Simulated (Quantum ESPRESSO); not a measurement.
A run of Quantum ESPRESSO 7.5 is set up as follows.

File pw.in:

```
&CONTROL
  calculation = 'scf'
  prefix = 'pwscf'
  outdir = './tmp'
  pseudo_dir = './pseudo'
  tprnfor = .true.
  tstress = .true.
  disk_io = 'nowf'
/
&SYSTEM
  ibrav = 0
  nat = 3
  ntyp = 2
  ecutwfc = 68
  ecutrho = 544
  nbnd = 31
  occupations = 'smearing'
  smearing = 'fd'
  degauss = 0.00367493
/
&ELECTRONS
  conv_thr = 6d-10
  electron_maxstep = 120
  mixing_beta = 0.5
/
ATOMIC_SPECIES
Pt   195.0840 pt_pbesol_v1.4.uspp.F.UPF
Sn   118.7100 sn_pbesol_v1.4.uspp.F.UPF
CELL_PARAMETERS angstrom
   0.0000000000    3.2125000000    3.2125000000
   3.2125000000    0.0000000000    3.2125000000
   3.2125000000    3.2125000000    0.0000000000
ATOMIC_POSITIONS crystal
Pt     0.0039900000   -0.0022060000   -0.0079200000
Sn     0.7475320000    0.7448380000    0.7577600000
Sn     0.2481100000    0.2405270000    0.2606570000
K_POINTS automatic
7 7 7 0 0 0
```

Potentials or basis: GBRV 1.5 PBEsol.

Launch:

```console
$ OMP_NUM_THREADS=1 mpirun -n 2 pw.x -nk 2 -in pw.in > pw.out
```

Predict the band gap on the k mesh.

none (metal or under the smearing width).

Estimate the pressure.

1.5 GPa.

Predict the largest force.

0.478 eV/Å.

Stress tensor (GPa, compression positive):
```
 1.46  0.31 -0.30
 0.31  1.47 -0.04
-0.30 -0.04  1.47
```

Spin-orbit coupling is left out, which matters for the levels of Pt.

The PBEsol single point behind this (3 atoms in its input) needed 4.8 min of wall time on 2 MPI ranks of Arm Neoverse V2. The host was shared with other jobs.
